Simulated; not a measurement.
Relaxation: YbGe2Ru2

The command:

```bash
dft run input.yaml --threads 2 --pin off --max-ram 3584MiB --backend cpu --events-out ev --progress --plain --runs-dir out
```

Input:

```yaml
crystal:
  lattice:
    - [0.0, 4.209938, 0.0]
    - [4.209938, 0.0, 0.0]
    - [2.104969, 2.104969, -4.889558]
  atoms:
    - { symbol: Ge, position: [0.375, 0.375, 0.25] }
    - { symbol: Ge, position: [0.625, 0.625, 0.75] }
    - { symbol: Ru, position: [0.75, 0.25, 0.5] }
    - { symbol: Ru, position: [0.25, 0.75, 0.5] }
    - { symbol: Yb, position: [0.0, 0.0, 0.0] }
kpoints:
  mp_grid: { grid: [6, 6, 6], shift: [0, 0, 0] }
magnetization:
  spin_polarized: false
scf:
  occupations: { method: fermi_dirac }
  lower_state_search: "off"
hamiltonian:
  pseudopotentials: { kind: paw }
  xc: pbe
basis:
  ecutwfc: 420
  fft_grid_basis: typed
relax:
  max_steps: 80
  f_tol: 0.03
output:
  forces: true
  stress: true
  eigenvalues: true
  bader: true
  populations: true
  elf: true
  write_potential: true
  volumetric_format: npy
  dos:
    e_range: [-12, 8]
    de: 0.05
    projected: { site_lists: { Ge: [Ge], Ru: [Ru], Yb: [Yb] } }
checkpoint:
  read: saved_state
```

Origin of the cell: a database entry, scaled a little.

The smearing width isn't typed, so it takes its default of 0.1 eV.

The saved state is a converged single point of the same cell.

Steps:

| step | ΔF (meV/atom) | max force component (eV/Å) | SCF iterations | step was |
| --- | --- | --- | --- | --- |
| 1 | 0.0 | 0.636 | 7 | accepted |
| 2 | -3.8 | 0.147 | 6 | accepted |
| 3 | -4.0 | 0.003 | 6 | accepted |
| 4 | -4.0 | 0.003 | 6 | accepted |

The starting structure.

Space group I4/mmm (No. 139); the run's cell has a = 4.210 Å, b = 4.210 Å, c = 5.724 Å, α = 68.43°, β = 68.43°, γ = 90.00°. Shortest distances: Ge–Ru 2.43 Å, Ge–Ge 2.44 Å, Ru–Ru 2.98 Å, Ge–Yb 3.22 Å, Ru–Yb 3.23 Å.

The relaxed structure.

Space group I4/mmm (No. 139); the run's cell has a = 4.210 Å, b = 4.210 Å, c = 5.724 Å, α = 68.43°, β = 68.43°, γ = 90.00°. Shortest distances: Ge–Ru 2.42 Å, Ge–Ge 2.51 Å, Ru–Ru 2.98 Å, Ru–Yb 3.23 Å, Ge–Yb 3.23 Å.

```xyz
5
Lattice="0.0000 4.2099 0.0000 4.2099 0.0000 0.0000 2.1050 2.1050 -4.8896" Properties=species:S:1:pos:R:3 pbc="T T T"
Ge    2.1050    2.1050   -1.2546
Ge    4.2099    4.2099   -3.6350
Ru    2.1050    4.2099   -2.4448
Ru    4.2099    2.1050   -2.4448
Yb    0.0000    0.0000    0.0000
```

| Property | Result |
| --- | --- |
| Free energy lowered by | 4.0 meV/atom |
| Final pressure | 5.86 GPa |
| Relaxation steps listed | 4 |
| Gap on the mesh | none (metal) |

Caveats: f shells without a U or exact exchange are poorly placed; no spin polarisation, so a magnetic state may lie lower; no spin-orbit coupling, though heavy elements are present; the SCF threshold is looser than advised for a stress; the relaxation held the start's symmetry, so the end may be a saddle point.

The run took 46 s on 2 threads of Arm Neoverse V1, with other jobs on the host, peak memory 0.49 GiB, from a saved density.
